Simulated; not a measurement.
All numbers below come from an electronic-structure code, DFT PBE, scalar-relativistic, plane waves, PAW. Settings: cutoff 420 eV, Γ-centred meshes spaced at most about 0.3 Å⁻¹, and about 0.25 Å⁻¹ or finer for metals (2π included), Gaussian smearing. Cells run with spin keep no moment; the others have no spin polarisation.

All energies are static (0 K, no zero-point motion).

Compare these two cells of TiS3, each relaxed at this level.

A.

```yaml
crystal:
  lattice:
    - [3.46390, 0.00000, 0.00000]
    - [0.00000, 3.46390, 0.00000]
    - [0.00000, 0.00000, 7.05666]
  atoms:
    - { symbol: Ti, position: [0.50000, 0.50000, 0.08990] }
    - { symbol: S, position: [0.00000, 0.50000, 0.83494] }
    - { symbol: S, position: [0.00000, 0.00000, 0.24021] }
    - { symbol: S, position: [0.50000, 0.00000, 0.83494] }
```

B.

```yaml
crystal:
  lattice:
    - [5.43137, 0.00000, 0.00000]
    - [-2.71569, 4.70371, 0.00000]
    - [0.00000, 0.00000, 6.25833]
  atoms:
    - { symbol: Ti, position: [0.00000, 0.00000, 0.00000] }
    - { symbol: Ti, position: [0.00000, 0.00000, 0.50000] }
    - { symbol: S, position: [0.00000, 0.33844, 0.25000] }
    - { symbol: S, position: [0.66156, 0.00000, 0.75000] }
    - { symbol: S, position: [0.00000, 0.66156, 0.75000] }
    - { symbol: S, position: [0.33844, 0.00000, 0.25000] }
    - { symbol: S, position: [0.66156, 0.66156, 0.25000] }
    - { symbol: S, position: [0.33844, 0.33844, 0.75000] }
```

Question: Which form is favoured at zero pressure, and by what margin per atom?

Answer: A is lower, by 144 meV/atom. A has space group P4mm (No. 99), 21.2 Å³/atom and no gap on its mesh; B has space group P6_3/mcm (No. 193), 20.0 Å³/atom and no gap. Counting S atoms around Ti (those within 1.25 times the shortest such distance or 1.15 times the sum of covalent radii), A has Ti 8 and B has Ti 6. Both come from invented guesses. The lowest form computed isn't among them: it has space group P2_1/m (No. 11), 20.8 Å³/atom, is reached from a measured cell (COD) and lies 0.35 eV/atom below the best shown.

Weakly bound directions are ill-defined at this level, which has no dispersion term (P4mm, P6_3/mcm), and this can change margins and order among such cells. Cells relaxed within their symmetry can be saddle points. Some types were kept out of the candidates beforehand, so the set may lack a known form.
